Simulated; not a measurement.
## Trial inputs on GaP

All trials start from this input:

```yaml
crystal:
  lattice:
    - [0.0, 2.7258124945, 2.7258124945]
    - [2.7258124945, 0.0, 2.7258124945]
    - [2.7258124945, 2.7258124945, 0.0]
  atoms:
    - { symbol: Ga, position: [0.0, 0.0, 0.0] }
    - { symbol: P, position: [0.25, 0.25, 0.25] }
basis:
  ecutwfc: 420
kpoints:
  mp_grid: { grid: [4, 4, 4] }
hamiltonian:
  xc: pbe
scf:
  occupations: { method: gaussian, width: 0.1 }
output:
  forces: true
  stress: true
  eigenvalues: true
```

Command:

```bash
dft run input.yaml --threads 1 --pin off --max-ram 1331MiB --backend cpu --events-out ev --progress --plain --runs-dir out
```

The run converges in 6 SCF iterations on 8 irreducible k-points: pressure 2.87 GPa, gap on the sampled k-points 1.63 eV.

Settings here are deliberately varied, not converged. Each trial's input is given as a difference from the reference's; energies are extrapolated to zero smearing where there is one, and pressure is positive in compression. Charged cells sit in a uniform background, and their pressures hang on that convention.

Trial 1:

```diff
 hamiltonian:
-  xc: pbe
+  xc: lda
+  hubbard:
+    sites: [{ species: Ga, l: d, u: 4.2, j: 0.41 }]
+    projectors: ortho-atomic
+  dispersion: d3bj
 scf:
+  convergence: { dr2_threshold: "1e-13 eV" }
+  max_iter: 80
+relax:
+  adjacent_minimum: "off"
+  f_tol: 0.02
+elastic: {}
```

The program refuses the input:

```text
Error: YAML parse error: relax, elastic: an input makes one kind of run: give each of these sections an input of its own (the manual's quickstart, § A run on a saved structure, says how one follows another)
```

Next try, with these keys changed back:

```diff
-relax:
-  adjacent_minimum: "off"
-  f_tol: 0.02
-elastic: {}
```

The run converges in 10 SCF iterations on 8 irreducible k-points: pressure -4.80 GPa, gap on the sampled k-points 1.47 eV. It warns that the dispersion damping is borrowed from another functional. Under a U the state reached may not be the lowest.

Trial 2:

```diff
 basis:
-  ecutwfc: 420
+  ecutwfc: "21 Ry"
+  ecutrho_ratio: 2
+  precision: f64
 hamiltonian:
+  dispersion: d3bj
 scf:
+  mixing: { preconditioner: resta }
+  initial_density: { chi_scale: 0, normalization: atom }
+  max_iter: 2
+  convergence: { accept_max_iter: true }
```

It warns that the printed bands weren't solved further after the SCF; that the cutoff lies under the recommended one, 420 eV for these potentials. The run stops unconverged after 2 SCF iterations (the limit was accepted, so it prints numbers of an unconverged density).

Next try, with these keys changed back:

```diff
 scf:
-  max_iter: 2
-  convergence: { accept_max_iter: true }
+  max_iter: 85
```

The run converges in 7 SCF iterations on 8 irreducible k-points: pressure 6.31 GPa, gap on the sampled k-points 1.65 eV. It warns that the cutoff lies under the recommended one, 420 eV for these potentials.

Trial 3:

```diff
 hamiltonian:
-  xc: pbe
+  xc: pbesol
 scf:
+  n_extra_bands: 1
+  mixing: { beta: 0.098, preconditioner: kerker_dos }
+  initial_density: { chi_scale: 0, normalization: atom }
+  max_iter: 79
```

The run converges in 8 SCF iterations on 8 irreducible k-points: pressure -0.18 GPa, gap on the sampled k-points 1.48 eV.

Trial 4 (origin moved):

```diff
 crystal:
   atoms:
-    - { symbol: Ga, position: [0.0, 0.0, 0.0] }
-    - { symbol: P, position: [0.25, 0.25, 0.25] }
+    - { symbol: Ga, position: [0.527, 0.733, 0.843] }
+    - { symbol: P, position: [0.777, 0.983, 1.093] }
 basis:
-  ecutwfc: 420
+  ecutwfc: "21 Ha"
 kpoints:
-  mp_grid: { grid: [4, 4, 4] }
+  mp_grid: { kspacing: 0.57 }
 scf:
-  occupations: { method: gaussian, width: 0.1 }
+  occupations: { method: fermi_dirac }
 output:
-  forces: true
+  forces: false
+relax:
+  adjacent_minimum: "off"
+  f_tol: 0.03
+  max_steps: 10
```

The relaxation ends after 1 step and 6 SCF iterations, 0.00 meV per atom in free energy under its start, at 20.25 Å³/atom: energy 1.08 meV per atom below the reference, pressure 2.87 GPa, gap on the sampled k-points 1.63 eV. It warns that the SCF threshold is loose for the stress.

Trial 5:

```diff
 basis:
-  ecutwfc: 420
+  ecutwfc: "20 Ha"
+  precision: f64
```

The run converges in 6 SCF iterations on 8 irreducible k-points: energy 1.06 meV per atom below the reference, pressure 2.87 GPa, gap on the sampled k-points 1.63 eV.

Trial 6:

```diff
 basis:
-  ecutwfc: 420
+  ecutwfc: 580
 kpoints:
-  mp_grid: { grid: [4, 4, 4] }
+  mp_grid: { grid: [4, 4, 2] }
 hamiltonian:
-  xc: pbe
+  xc: mbj
 scf:
+  max_iter: 79
+magnetization:
+  spin_polarized: true
+  per_species: { Fe: 2.0 }
```

The program refuses the input:

```text
Error: YAML parse error: error: line 14 column 7: hamiltonian.xc: unknown variant `mbj`, expected one of `lda`, `lda-pw`, `pw92`, `pbe`, `pbesol`, `rpbe`, `revpbe`, `blyp`, `pbe0`, `revpbe0`, `b3lyp`, `b3lyp5`, `hse06`, `wpbeh`, `hiss`, `lc_wpbe`, `cam_b3lyp`, `hf`, `r2scan` …
```

Next try, with these keys changed back:

```diff
 hamiltonian:
-  xc: mbj
+  xc: pbe
```

The run converges in 8 SCF iterations on 12 irreducible k-points: energy 169 meV per atom above the reference, pressure 3.93 GPa, largest force 0.158 eV/Å, gap on the sampled k-points 1.59 eV, cell moment 0.00 μB. It warns that no starting moments were given; that the mesh lowers the symmetry.

Trial 7 (left-handed cell):

```diff
 crystal:
   lattice:
-    - [0.0, 2.7258124945, 2.7258124945]
-    - [2.7258124945, 0.0, 2.7258124945]
-    - [2.7258124945, 2.7258124945, 0.0]
+    - [2.7258124945, 0.0, 2.7258124945]
+    - [0.0, 2.7258124945, 2.7258124945]
+    - [2.7258124945, 2.7258124945, 0.0]
 scf:
+  max_iter: 69
+magnetization:
+  spin_polarized: true
+  initial_magnetization: 3.0
+  spin_locking: { lock_magnetization: hard }
```

The run converges in 9 SCF iterations on 8 irreducible k-points: energy 3.15 eV per atom above the reference, pressure 21.85 GPa, cell moment 3.00 μB. It warns that the SCF threshold is loose for the stress.

Trial 8:

```diff
 basis:
-  ecutwfc: 420
+  ecutwfc: 380
 kpoints:
+  band_path: { path: [VBM, CBM], npoints: 5 }
```

The run converges in 6 SCF iterations on 8 irreducible k-points: energy 1.51 meV per atom above the reference, pressure 2.90 GPa, gap on the sampled k-points 1.63 eV. It warns that the cutoff lies under the recommended one, 420 eV for these potentials.

Trial 9:

```diff
 hamiltonian:
+  hubbard: { sites: [{ species: Ga, l: d, u_eff: 0.96 }] }
```

The run converges in 7 SCF iterations on 8 irreducible k-points: pressure 2.94 GPa, gap on the sampled k-points 1.63 eV.

Trial 10:

```diff
 crystal:
   atoms:
-    - { symbol: P, position: [0.25, 0.25, 0.25] }
+    - { symbol: P, position: [0.25, 0.25, 0.25], spin: 0.1 }
 scf:
+  lower_state_search: "off"
 output:
+  populations: true
+magnetization:
+  spin_polarized: true
```

The run converges in 13 SCF iterations on 8 irreducible k-points: the reference's energy to 0.01 meV per atom, pressure 2.87 GPa, gap on the sampled k-points 1.63 eV, cell moment 0.00 μB. It warns that the starting moments were lost.

Trial 11:

```diff
 basis:
-  ecutwfc: 420
+  ecutwfc: 320
+  ecutrho_ratio: 4
 kpoints:
-  mp_grid: { grid: [4, 4, 4] }
+  mp_grid: { grid: [2, 3, 3] }
 hamiltonian:
+  pseudopotentials: { kind: nc }
```

The run converges in 8 SCF iterations on 8 irreducible k-points: pressure -13.57 GPa (unreliable at so low a cutoff), largest force 0.426 eV/Å (unreliable too), no gap. It warns that the cutoff lies under the recommended one, 1088 eV for these potentials; that the mesh lowers the symmetry.

Trial 12:

```diff
+total_charge: -0.1
 scf:
+  algorithm: density_mixing
+  max_iter: 54
```

The run converges in 8 SCF iterations on 8 irreducible k-points: pressure 2.49 GPa (with the neutralising background of the charged cell), no gap.

Timing: 14 of the runs behind this (inputs of 2 atoms; 1 unconverged or failed) lasted 1.6 to 10 s of wall time each (median 4.1 s), on one thread (processor not recorded). Of these: PBE+D3(BJ) single point, 2.6 s; LDA+D3(BJ)+U single point, 3.8 s; PBEsol single point, 4 s; PBE single point (8 runs), 1.6 to 10 s each; PBE+U single point, 4.6 s; PBE relaxation, 4.6 s. The times give a sense of scale, and aren't a controlled comparison. The program was a development build.
